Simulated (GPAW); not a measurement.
# Fe3Ge (Fm-3m) in GPAW: notebook

The runs below take Fe3Ge through relaxation of cell and atoms, with PBEsol+D3(BJ), PBEsol+D3(BJ)+ATM, PBEsol+D4.

Everything below comes from runs of GPAW 26.7.0. Logs are shortened: lines on timing, memory, paths and dates and some standing lists are left out, and cuts for length are marked. The log counts tension as positive stress, the text compression.

## 1. The crystal as given

It takes space group Fm-3m (No. 225, cubic). The conventional cell has a = 5.751 Å, b = 5.751 Å, c = 5.751 Å, α = 90.00°, β = 90.00°, γ = 90.00°. Ge (site symmetry m-3m) has 8 Fe at 2.49 Å as nearest neighbours. Fe (site symmetry -43m) is surrounded by 4 Ge at 2.49 Å and 4 Fe at 2.49 Å. Around Fe (site symmetry m-3m) lie 8 Fe at 2.49 Å.

The cell comes from a database or a generator and needn't be the stable form of this composition.

## 2. Relaxation of cell and atoms, PBEsol+D3(BJ), collinear spin, ferromagnetic start

Input file run.py:

```python
from ase import Atoms
from ase.calculators.mixing import SumCalculator
from ase.filters import FrechetCellFilter
from ase.io import write
from ase.optimize import BFGS
from dftd3.ase import DFTD3
from gpaw import GPAW, PW, setup_paths

setup_paths.insert(0, '.')

atoms = Atoms(['Ge', 'Fe', 'Fe', 'Fe'],
              cell=[[0.0, 2.8755854299, 2.8755854299],
                    [2.8755854299, 0.0, 2.8755854299],
                    [2.8755854299, 2.8755854299, 0.0]],
              scaled_positions=[[0.0, 0.0, 0.0],
                                [0.75, 0.75, 0.75],
                                [0.25, 0.25, 0.25],
                                [0.5, 0.5, 0.5]],
              pbc=True)
atoms.set_initial_magnetic_moments([0.0, 3.0, 3.0, 3.0])

calc = GPAW(mode=PW(600),
            xc='PBEsol',
            kpts={'size': (7, 7, 7), 'gamma': True},
            occupations={'name': 'fermi-dirac', 'width': 0.05},
            nbands=30,
            convergence={'density': 1e-05, 'forces': 0.0001},
            maxiter=150,
            txt='gpaw.txt')
atoms.calc = SumCalculator([calc, DFTD3(method='pbesol', damping='d3bj')])
opt = BFGS(FrechetCellFilter(atoms), trajectory='relax.traj', logfile='-')
done = opt.run(fmax=0.02, steps=60)
calc.write('gs.gpw')
write('result.traj', atoms)
print('Converged:', done)
print('Cell:', atoms.cell.cellpar().round(4))
print('Volume:', round(atoms.get_volume(), 4))
print(atoms.get_scaled_positions().round(5))
```

Potentials or basis: PAW data sets generated in the run's folder for this functional, pw.

Command:

```bash
$ gpaw-setup -f PBEsol Fe Ge
$ OMP_NUM_THREADS=1 python run.py
```

gpaw.txt:

```text
__  _  _
 | _ |_)|_||  |
 |__||  | ||/\| - 26.7.0

Input parameters:
  mode=PW(ecut=600.0),
  convergence={'density': 1e-05, 'forces': 0.0001},
  kpts=MonkhorstPack(size=(7, 7, 7), gamma=True),
  maxiter=150,
  nbands=30,
  occupations=Occupations(name='fermi-dirac', width=0.05),
  xc=XC(name='PBEsol')

Diagonalizing LCAO Hamiltonian
Converting LCAO to pw mode

                    Fe

                Fe

           Fe

       Ge

Atoms  # Å, Bohr magnetons
|   | symbol |        x |        y |        z |    initial magnetic moments |
|---|--------|----------|----------|----------|-----------------------------|
| 0 |     Ge | 0.000000 | 0.000000 | 0.000000 | ( 0.0000,  0.0000,  0.0000) |
| 1 |     Fe | 4.313378 | 4.313378 | 4.313378 | ( 0.0000,  0.0000,  3.0000) |
| 2 |     Fe | 1.437793 | 1.437793 | 1.437793 | ( 0.0000,  0.0000,  3.0000) |
| 3 |     Fe | 2.875585 | 2.875585 | 2.875585 | ( 0.0000,  0.0000,  3.0000) |

Unit cell  # Å
| periodic |        x |        y |        z |  lengths |    angles |
|----------|----------|----------|----------|----------|-----------|
|      yes | 0.000000 | 2.875585 | 2.875585 | 4.066692 | 60.000000 |
|      yes | 2.875585 | 0.000000 | 2.875585 | 4.066692 | 60.000000 |
|      yes | 2.875585 | 2.875585 | 0.000000 | 4.066692 | 60.000000 |

Number of symmetries: 48
Symmetry operations  # r_c * U_cc + t_c -> r_c
|    | kind |            matrix            |
|----|------|------------------------------|
|  0 |  σ   |  1, 0, 0,  1, 0,-1,  1,-1, 0 |
|  1 |  C2  |  1, 0, 0,  1,-1, 0,  1, 0,-1 |
|  2 |  E   |  1, 0, 0,  0, 1, 0,  0, 0, 1 |
|  3 |  σ   |  1, 0, 0,  0, 0, 1,  0, 1, 0 |
|  4 |  C4  |  1, 0,-1,  1, 0, 0,  1,-1, 0 |
|  5 |  S6  |  1, 0,-1,  1,-1, 0,  1, 0, 0 |
|  6 |  σ   |  1, 0,-1,  0, 1,-1,  0, 0,-1 |
|  7 |  C3  |  1, 0,-1,  0, 0,-1,  0, 1,-1 |
|  8 |  S6  |  1,-1, 0,  1, 0, 0,  1, 0,-1 |
|  9 |  C4  |  1,-1, 0,  1, 0,-1,  1, 0, 0 |
| 10 |  C3  |  1,-1, 0,  0,-1, 1,  0,-1, 0 |
| 11 |  σ   |  1,-1, 0,  0,-1, 0,  0,-1, 1 |
| 12 |  σ   |  0, 1, 0,  1, 0, 0,  0, 0, 1 |
| 13 |  C4  |  0, 1, 0,  0, 1,-1, -1, 1, 0 |
| 14 |  C3  |  0, 1, 0,  0, 0, 1,  1, 0, 0 |
| 15 |  S6  |  0, 1, 0, -1, 1, 0,  0, 1,-1 |
| 16 |  C2  |  0, 1,-1,  1, 0,-1,  0, 0,-1 |
| 17 |  σ   |  0, 1,-1,  0, 1, 0, -1, 1, 0 |
| 18 |  S4  |  0, 1,-1,  0, 0,-1,  1, 0,-1 |
| 19 |  C4  |  0, 1,-1, -1, 1, 0,  0, 1, 0 |
| 20 |  C3  |  0, 0, 1,  1, 0, 0,  0, 1, 0 |
| 21 |  σ   |  0, 0, 1,  0, 1, 0,  1, 0, 0 |
[... 251 lines left out ...]
Interpolating wave functions to new cell

                    Fe

                Fe

           Fe

       Ge

Atoms  # Å, Bohr magnetons
|   | symbol |        x |        y |        z |    initial magnetic moments |
|---|--------|----------|----------|----------|-----------------------------|
| 0 |     Ge | 0.000000 | 0.000000 | 0.000000 | ( 0.0000,  0.0000, -0.0355) |
| 1 |     Fe | 4.297473 | 4.297473 | 4.297473 | ( 0.0000,  0.0000,  1.5933) |
| 2 |     Fe | 1.432491 | 1.432491 | 1.432491 | ( 0.0000,  0.0000,  1.5933) |
| 3 |     Fe | 2.864982 | 2.864982 | 2.864982 | ( 0.0000,  0.0000,  2.5419) |

Unit cell  # Å
| periodic |         x |         y |         z |  lengths |    angles |
|----------|-----------|-----------|-----------|----------|-----------|
|      yes | -0.000000 |  2.864982 |  2.864982 | 4.051697 | 60.000000 |
|      yes |  2.864982 | -0.000000 |  2.864982 | 4.051697 | 60.000000 |
|      yes |  2.864982 |  2.864982 | -0.000000 | 4.051697 | 60.000000 |

Number of symmetries: 48
Symmetry operations  # r_c * U_cc + t_c -> r_c
|    | kind |            matrix            |
|----|------|------------------------------|
|  0 |  σ   |  1, 0, 0,  1, 0,-1,  1,-1, 0 |
|  1 |  C2  |  1, 0, 0,  1,-1, 0,  1, 0,-1 |
|  2 |  E   |  1, 0, 0,  0, 1, 0,  0, 0, 1 |
|  3 |  σ   |  1, 0, 0,  0, 0, 1,  0, 1, 0 |
|  4 |  C4  |  1, 0,-1,  1, 0, 0,  1,-1, 0 |
|  5 |  S6  |  1, 0,-1,  1,-1, 0,  1, 0, 0 |
|  6 |  σ   |  1, 0,-1,  0, 1,-1,  0, 0,-1 |
|  7 |  C3  |  1, 0,-1,  0, 0,-1,  0, 1,-1 |
|  8 |  S6  |  1,-1, 0,  1, 0, 0,  1, 0,-1 |
|  9 |  C4  |  1,-1, 0,  1, 0,-1,  1, 0, 0 |
| 10 |  C3  |  1,-1, 0,  0,-1, 1,  0,-1, 0 |
| 11 |  σ   |  1,-1, 0,  0,-1, 0,  0,-1, 1 |
| 12 |  σ   |  0, 1, 0,  1, 0, 0,  0, 0, 1 |
| 13 |  C4  |  0, 1, 0,  0, 1,-1, -1, 1, 0 |
[... 220 lines left out ...]
|        ... |               |           |               |           |
|          5 |         6.662 |     1.000 |         8.198 |     1.000 |
|          6 |         7.766 |     1.000 |         9.407 |     1.000 |
|          7 |         7.766 |     1.000 |         9.407 |     1.000 |
|          8 |         7.766 |     1.000 |         9.407 |     1.000 |
|          9 |         9.619 |     1.000 |        11.583 |     0.000 |
|         10 |         9.619 |     1.000 |        11.583 |     0.000 |
|         11 |        10.233 |     1.000 |        11.583 |     0.000 |
|         12 |        10.233 |     1.000 |        12.248 |     0.000 |
|         13 |        10.233 |     1.000 |        12.248 |     0.000 |
|         14 |        10.504 |     1.000 |        12.301 |     0.000 |
|         15 |        10.504 |     1.000 |        12.301 |     0.000 |
|         16 |        13.078 |     0.000 |        13.318 |     0.000 |
|         17 |        14.866 |     0.000 |        15.383 |     0.000 |
|         18 |        14.866 |     0.000 |        15.383 |     0.000 |
|         19 |        14.866 |     0.000 |        15.383 |     0.000 |
|        ... |               |           |               |           |
|         29 |        27.636 |     0.000 |        28.550 |     0.000 |

No gap
No difference between direct/indirect transitions

Stress tensor  # eV/Ang^3
|         x |        y |         z |
|-----------|----------|-----------|
|  0.049835 | 0.000000 | -0.000000 |
|  0.000000 | 0.049835 |  0.000000 |
| -0.000000 | 0.000000 |  0.049835 |

Forces  # eV/Ang
|       x |        y |        z |
|---------|----------|----------|
| 0.00000 |  0.00000 |  0.00000 |  # Ge   0
| 0.00000 | -0.00000 | -0.00000 |  # Fe   1
| 0.00000 | -0.00000 | -0.00000 |  # Fe   2
| 0.00000 |  0.00000 |  0.00000 |  # Fe   3

Interpolating wave functions to new cell

                    Fe

                Fe

           Fe

       Ge

Atoms  # Å, Bohr magnetons
|   | symbol |        x |         y |         z |    initial magnetic moments |
|---|--------|----------|-----------|-----------|-----------------------------|
| 0 |     Ge | 0.000000 | -0.000000 | -0.000000 | ( 0.0000,  0.0000, -0.0337) |
| 1 |     Fe | 4.113183 |  4.113183 |  4.113183 | ( 0.0000,  0.0000,  1.4525) |
| 2 |     Fe | 1.371061 |  1.371061 |  1.371061 | ( 0.0000,  0.0000,  1.4525) |
| 3 |     Fe | 2.742122 |  2.742122 |  2.742122 | ( 0.0000,  0.0000,  2.5488) |
[... 590 lines left out ...]
       Ge

Atoms  # Å, Bohr magnetons
|   | symbol |        x |         y |         z |    initial magnetic moments |
|---|--------|----------|-----------|-----------|-----------------------------|
| 0 |     Ge | 0.000000 | -0.000000 | -0.000000 | ( 0.0000,  0.0000, -0.0283) |
| 1 |     Fe | 4.207083 |  4.207083 |  4.207083 | ( 0.0000,  0.0000,  1.3184) |
| 2 |     Fe | 1.402361 |  1.402361 |  1.402361 | ( 0.0000,  0.0000,  1.3184) |
| 3 |     Fe | 2.804722 |  2.804722 |  2.804722 | ( 0.0000,  0.0000,  2.5026) |

Unit cell  # Å
| periodic |         x |         y |        z |  lengths |    angles |
|----------|-----------|-----------|----------|----------|-----------|
|      yes | -0.000000 |  2.804722 | 2.804722 | 3.966476 | 60.000000 |
|      yes |  2.804722 | -0.000000 | 2.804722 | 3.966476 | 60.000000 |
|      yes |  2.804722 |  2.804722 | 0.000000 | 3.966476 | 60.000000 |

Number of symmetries: 48
Symmetry operations  # r_c * U_cc + t_c -> r_c
|    | kind |            matrix            |
|----|------|------------------------------|
|  0 |  σ   |  1, 0, 0,  1, 0,-1,  1,-1, 0 |
|  1 |  C2  |  1, 0, 0,  1,-1, 0,  1, 0,-1 |
|  2 |  E   |  1, 0, 0,  0, 1, 0,  0, 0, 1 |
|  3 |  σ   |  1, 0, 0,  0, 0, 1,  0, 1, 0 |
|  4 |  C4  |  1, 0,-1,  1, 0, 0,  1,-1, 0 |
|  5 |  S6  |  1, 0,-1,  1,-1, 0,  1, 0, 0 |
|  6 |  σ   |  1, 0,-1,  0, 1,-1,  0, 0,-1 |
|  7 |  C3  |  1, 0,-1,  0, 0,-1,  0, 1,-1 |
|  8 |  S6  |  1,-1, 0,  1, 0, 0,  1, 0,-1 |
|  9 |  C4  |  1,-1, 0,  1, 0,-1,  1, 0, 0 |
| 10 |  C3  |  1,-1, 0,  0,-1, 1,  0,-1, 0 |
| 11 |  σ   |  1,-1, 0,  0,-1, 0,  0,-1, 1 |
| 12 |  σ   |  0, 1, 0,  1, 0, 0,  0, 0, 1 |
| 13 |  C4  |  0, 1, 0,  0, 1,-1, -1, 1, 0 |
| 14 |  C3  |  0, 1, 0,  0, 0, 1,  1, 0, 0 |
| 15 |  S6  |  0, 1, 0, -1, 1, 0,  0, 1,-1 |
| 16 |  C2  |  0, 1,-1,  1, 0,-1,  0, 0,-1 |
| 17 |  σ   |  0, 1,-1,  0, 1, 0, -1, 1, 0 |
| 18 |  S4  |  0, 1,-1,  0, 0,-1,  1, 0,-1 |
| 19 |  C4  |  0, 1,-1, -1, 1, 0,  0, 1, 0 |
| 20 |  C3  |  0, 0, 1,  1, 0, 0,  0, 1, 0 |
| 21 |  σ   |  0, 0, 1,  0, 1, 0,  1, 0, 0 |
[... 231 lines left out ...]
Stress tensor  # eV/Ang^3
|         x |         y |         z |
|-----------|-----------|-----------|
| -0.034922 | -0.000000 |  0.000000 |
| -0.000000 | -0.034922 | -0.000000 |
|  0.000000 | -0.000000 | -0.034922 |

Forces  # eV/Ang
|        x |        y |        z |
|----------|----------|----------|
|  0.00000 | -0.00000 |  0.00000 |  # Ge   0
| -0.00000 |  0.00000 | -0.00000 |  # Fe   1
| -0.00000 | -0.00000 |  0.00000 |  # Fe   2
|  0.00000 |  0.00000 | -0.00000 |  # Fe   3

# Writing to gs.gpw (mode='')
```

Wall time 5.3 min (1 thread of Intel Xeon Platinum 8259CL at 2.50GHz (Skylake/Cascade Lake), shared host); peak memory 0.31 GiB.

Results:

- Free energy: -36.1642 eV
- Relaxed volume: 11.03 Å³/atom
- Relaxed cell: a = 3.966 Å, b = 3.966 Å, c = 3.966 Å, α = 60.00°, β = 60.00°, γ = 60.00°
- Space group after relaxing (to 0.05 Å): Fm-3m (No. 225)
- Energy gained by relaxing: 44.6 meV/atom
- Ionic steps: 5
- Pressure after relaxing: -0.1 GPa
- Band gap on the k mesh: none (metal or under the smearing width)
- Net moment: 5.05 μB per cell
- Site moments: Ge -0.03; Fe +1.31, +2.50 μB
- Dispersion energy per atom: -0.391 eV

The path:
```tsv
step	energy change (eV)	largest force (eV/Å)	pressure (GPa)	volume (Å³)
1	0.0000	0.0000	-13.94	47.56
2	-0.0472	0.0000	-13.00	47.03
3	-0.0106	0.0000	18.82	41.24
4	-0.1774	0.0000	-1.50	44.38
5	-0.1783	0.0000	-0.10	44.13
```

Final structure:
```
Ge Fe
1.0
     0.00000    2.80472    2.80472
     2.80472    0.00000    2.80472
     2.80472    2.80472    0.00000
Ge Fe
1 3
Direct
  0.00000 0.00000 0.00000
  0.75000 0.75000 0.75000
  0.25000 0.25000 0.25000
  0.50000 0.50000 0.50000
```

Levels at points of the mesh, in eV from the Fermi level:
Spin up:
```
           k point  band 12  band 13  band 14  band 15  band 16  band 17  band 18  band 19  band 20  band 21
(0.00, 0.00, 0.00)    -0.60    -0.60    -0.60    -0.29    -0.29     2.72     4.29     4.29     4.29     6.00
```
Spin down:
```tsv
k point	band 9	band 10	band 11	band 12	band 13	band 14
(0.00, 0.00, 0.00)	-1.73	0.62	0.62	0.62	1.32	1.32
```

Caveat: each step starts from the last one's moments, so a moment once lost doesn't come back; the real-space grid changes only in steps as the cell moves; pairwise dispersion overbinds metals, which lowers pressure and volume.

[end of part 1 of 2]
